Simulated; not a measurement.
# LiPdH: enthalpy against pressure

LiPdH, P4/mmm, a = 2.795 Å, c = 3.972 Å. The structure is a Materials Project entry; whether it is the stable form wasn't checked. The program: PBE, PAW, 420 eV, Γ-centred 16×16×12 mesh on 3 atoms, Gaussian smearing 0.10 eV; no spin polarisation. Cell and atoms are relaxed at each pressure, and no other structure is tried, so the rows at high pressure may lie past a change of phase. y is the enthalpy over the state at zero pressure; there V0 = 10.340 Å³/atom. The pressures are the targets, met within 0.03 GPa.

| P (GPa) | y (eV/atom) |
| --- | --- |
| -1.0 | -0.0650 |
| 0.0 | 0.0000 |
| 1.0 | 0.0641 |
| 4.0 | 0.2517 |
| 12.0 | 0.7224 |
| 25.0 | 1.4252 |
| 50.0 | ? |
| 90.0 | 4.3579 |

Q: Fit y = c1 P + c2 P² + c3 P³ to the other rows, say what c1 and c2 mean, and predict the missing value.

A: Least squares on the rows shown. y = 0.063799 P − 0.00031098 P² + 1.5568×10⁻⁶ P³. Since dH/dP = V, c1 is V0: 0.063799 eV/GPa × 160.2 = 10.221 Å³ against 10.340; c2 = −V0/(2B0) gives B0 = 103 GPa, where a Birch–Murnaghan fit to the volumes of the same runs (not shown) gives 73 GPa: a cubic over this range folds the higher terms into c2. Above P = −c2/(3 c3) = 67 GPa the cubic's slope, the volume, would rise with pressure, so the form fails there. At P = 50.0 the fit asked for gives 2.6071 eV/atom. The run gave 2.6389 eV/atom, so the fit is 0.0318 eV/atom too low, 0.72 % of the span of the series, against an rms of 0.0009 eV/atom on the fitted rows. With a term in P⁴ added, a fit to the same known rows predicts 2.6805 eV/atom, which misses by about as much or more on the other side: the known rows don't fix the higher terms.

The mesh isn't the same in all rows (16×16×12, 16×16×14).

Run times: 8 of the runs behind this (inputs of 3 atoms) took 27 to 45 s of wall time each (median 30 s), on one thread (processor not recorded). For example: PBE cell relaxation, 45 s. Launch command of the longest: `dft run input.yaml --threads 1 --pin off --max-ram 1331MiB --backend cpu --events-out ev --progress --plain --runs-dir out`. The program was a development build.
